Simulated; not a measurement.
SmSb:

```
Sm Sb
1.0
     0.00000    3.13400    3.13400
     3.13400    0.00000    3.13400
     3.13400    3.13400    0.00000
Sm Sb
1 1
Direct
  0.50000 0.50000 0.50000
  0.00000 0.00000 0.00000
```

Alike in all runs: program unnamed; functional PBEsol; potentials or basis built-in PAW; cutoff 420 eV (not typed: the program's choice for these potentials); k mesh 7 × 7 × 7; occupations fermi-dirac, width 0.05 eV.

Starts and where they ended:

```csv
start,free energy over the lowest (meV/atom),net moment (μB),site or absolute moments (μB),gap
"collinear spin, ferromagnetic start of up to 6.5 μB",0.0,5.37,Sm +5.43; Sb -0.11,none (metal or under the smearing width)
no spin polarisation,2243.5,-,-,none (metal or under the smearing width)
"collinear spin, ferromagnetic start of up to 5 μB",0.0,5.37,Sm +5.43; Sb -0.11,none (metal or under the smearing width)
"collinear spin, random start of up to 2.84 μB",0.0,-5.37,Sm -5.43; Sb +0.11,none (metal or under the smearing width)
```

Allowing spin polarisation gains 2243 meV/atom. A still lower state may exist.

Caveats: without U or exact exchange the f levels are misplaced, which can close gaps and shift moments and volumes; the magnetic or orbital state may not be the lowest (some runs); spin-orbit coupling is left out, which moves the levels of the heavy elements (some runs).

Run times: 4 timed runs behind this (PBEsol single point; inputs of 2 atoms) took 1.1 to 41 s of wall time each, on 2 threads of AMD EPYC 7R43 (Zen 3). Launch command: `dft run input.yaml --threads 2 --pin off --max-ram 5632MiB --backend cpu --events-out ev --progress --plain --runs-dir out`. The hosts were shared, so the times are rough. The program was a development build.
